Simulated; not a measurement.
# MnPt3 (Pm-3m): exchange couplings and spin waves

Aim: map the magnet MnPt3 (Pm-3m) on a Heisenberg model by the force theorem, and read spin waves, ordering temperature and anisotropy.

Computed with an electronic-structure code (DFT PBE, scalar-relativistic, plane waves, PAW, unless a step's input says otherwise).

### 1 Starting point

The structure is cubic, space group Pm-3m (No. 221). The conventional cell has a = 3.897 Å, b = 3.897 Å, c = 3.897 Å, α = 90.00°, β = 90.00°, γ = 90.00°. Mn (site symmetry m-3m) has 12 Pt at 2.76 Å as nearest neighbours. Pt (site symmetry 4/mmm) has 4 Mn at 2.76 Å and 8 Pt at 2.76 Å as nearest neighbours.

Coordinates:

```xyz
4
Lattice="3.8970 0.0000 0.0000 0.0000 3.8970 0.0000 0.0000 0.0000 3.8970" Properties=species:S:1:pos:R:3 pbc="T T T"
Mn    0.0000    0.0000    0.0000
Pt    0.0000    1.9485    1.9485
Pt    1.9485    0.0000    1.9485
Pt    1.9485    1.9485    0.0000
```

The cell is the deposited one, not relaxed. At PBE, an earlier run found 5.32 GPa for this cell of 14.796 Å³/atom (10×10×10 mesh), a metal on this mesh, moments in the atoms' spheres Mn 3.76; Pt 0.15 μB. The cell is compressed at this level.

### 2 Exchange couplings, spin waves and anisotropy by the force theorem

input.yaml reads:

```yaml
crystal:
  lattice:
    - [3.8969996648, 0.0, 0.0]
    - [0.0, 3.8969996648, 0.0]
    - [0.0, 0.0, 3.8969996648]
  atoms:
    - { symbol: Mn, position: [0.0, 0.0, 0.0], spin: 4.13 }
    - { symbol: Pt, position: [0.0, 0.5, 0.5] }
    - { symbol: Pt, position: [0.5, 0.0, 0.5] }
    - { symbol: Pt, position: [0.5, 0.5, 0.0] }
basis:
  ecutwfc: 420
  ecutrho_ratio: 4
kpoints:
  mp_grid: { grid: [8, 8, 8] }
  band_path:
    path:
      - [[0.0, 0.0, 0.0], [0.0, 0.5, 0.0], [0.5, 0.5, 0.0], [0.0, 0.0, 0.0], [0.5, 0.5, 0.5], [0.0, 0.5, 0.0]]
      - [[0.5, 0.5, 0.5], [0.5, 0.5, 0.0]]
    npoints: 6
hamiltonian:
  xc: pbe
scf:
  occupations: { method: gaussian, width: 0.05 }
  lower_state_search: "off"
output:
  forces: true
  stress: true
  eigenvalues: true
  populations: true
  eigenstates:
    nscf_kmesh: { grid: [8, 8, 8] }
    top_band: c74
    exchange_couplings: { magnetic: [{ site: 0 }] }
    magnetocrystalline_anisotropy: {}
magnetization:
  spin_polarized: true
checkpoint:
  read: start.run
  write: ck
  compress: false
  write_wavefunctions: false
  write_every: 100000
```

The run starts from a saved state of the same cell, the folder start.run.

Command:

```console
> dft run input.yaml --threads 4 --pin off --max-ram 9216MiB --backend cpu --events-out ev --progress --plain --runs-dir out
```

Before running it: what results should come out? Wanted: strongest shell; highest spin wave on the path; mean-field ordering temperature; ordering temperature, random-phase; anisotropy.

The runs gave:

| quantity | value |
| --- | --- |
| strongest shell | Mn–Mn at 3.90 Å, J = 8.393 meV × 6 |
| highest spin wave on the path | 151.2 meV |
| mean-field ordering temperature | 523 K at q = (0.00, 0.00, 0.00) |
| ordering temperature, random-phase (Tyablikov) | 445 K |
| anisotropy | not resolved |

What this shows: The shell that weighs most is Mn–Mn at 3.90 Å and favours parallel moments. No spin-wave energy is negative on the path. For classical moments, mean-field theory puts the ordering at 523 K and the random-phase form, which counts the spin waves, at 445 K. The couplings belong to the order typed, which need not be the compound's real one. The anisotropy, 0.0260 meV per cell, is smaller than its spread over meshes, so no easy axis is named. Spin–orbit coupling enters the anisotropy alone, not the self-consistent state or the couplings.

Of two timed runs behind this (PBE single point; inputs of 4 atoms), the shorter took 16 s of wall time and the longer 3.6 min, on 4 threads of Intel Xeon at 2.5 GHz (Skylake/Cascade Lake). The hosts were shared, and the program was a development build.
